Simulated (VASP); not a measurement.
The system is Li3ClO.

```
Cl O Li
1.0
     3.90834    0.00000    0.00000
     0.00000    3.90834    0.00000
     0.00000    0.00000    3.90834
Cl O Li
1 1 3
Direct
  0.00000 0.00000 0.00000
  0.50000 0.50000 0.50000
  0.50000 0.50000 0.00000
  0.50000 0.00000 0.50000
  0.00000 0.50000 0.50000
```

The cell comes from a database or a generator and needn't be the stable form of this composition.

Program: VASP 6.6.1. Alike in all runs: task band structure; no spin polarisation; cell as given; cutoff (eV) 520; smearing gaussian 0.02 eV.

Order these runs on this cell by their band gap on the k mesh, lowest first.
A. level r2SCAN; potentials or basis VASP PAW PBE potentials, release 64 (Cl, O, Li_sv); k mesh 8 × 8 × 8
B. level HSE03; potentials or basis VASP PAW PBE potentials, release 64 (Cl, O, Li_sv); k mesh 4 × 4 × 4; grid for exact exchange (PRECFOCK) Fast
C. level LDA; potentials or basis VASP PAW LDA potentials, release 64 (Cl, O, Li_sv); k mesh 8 × 8 × 8
D. level r2SCAN-EpsX; potentials or basis VASP PAW PBE potentials, release 64 (Cl, O, Li_sv); k mesh 4 × 4 × 4; grid for exact exchange (PRECFOCK) Fast; exchange at q = 0 truncated; share of exact exchange 0.3178
E. level PBE0; potentials or basis VASP PAW PBE potentials, release 64 (Cl, O, Li_sv); k mesh 4 × 4 × 4; grid for exact exchange (PRECFOCK) Fast; exchange at q = 0 truncated

C (4.59 eV), A (5.48 eV), B (6.04 eV), E (7.01 eV), D (8.06 eV).

Time and hardware: 5 timed runs behind this (inputs of 5 atoms) took 66 s to 8 min of wall time each (median 4.1 min), on 2 to 4 MPI ranks of Intel Xeon Platinum 8259CL (Skylake/Cascade Lake) or Intel Xeon Platinum 8488C (Sapphire Rapids). Of these: LDA band structure, 66 s on 2 MPI ranks; r2SCAN-EpsX band structure, 8 min on 4 MPI ranks. The times give a sense of scale, and aren't a controlled comparison. The hosts were shared, so the times are rough.
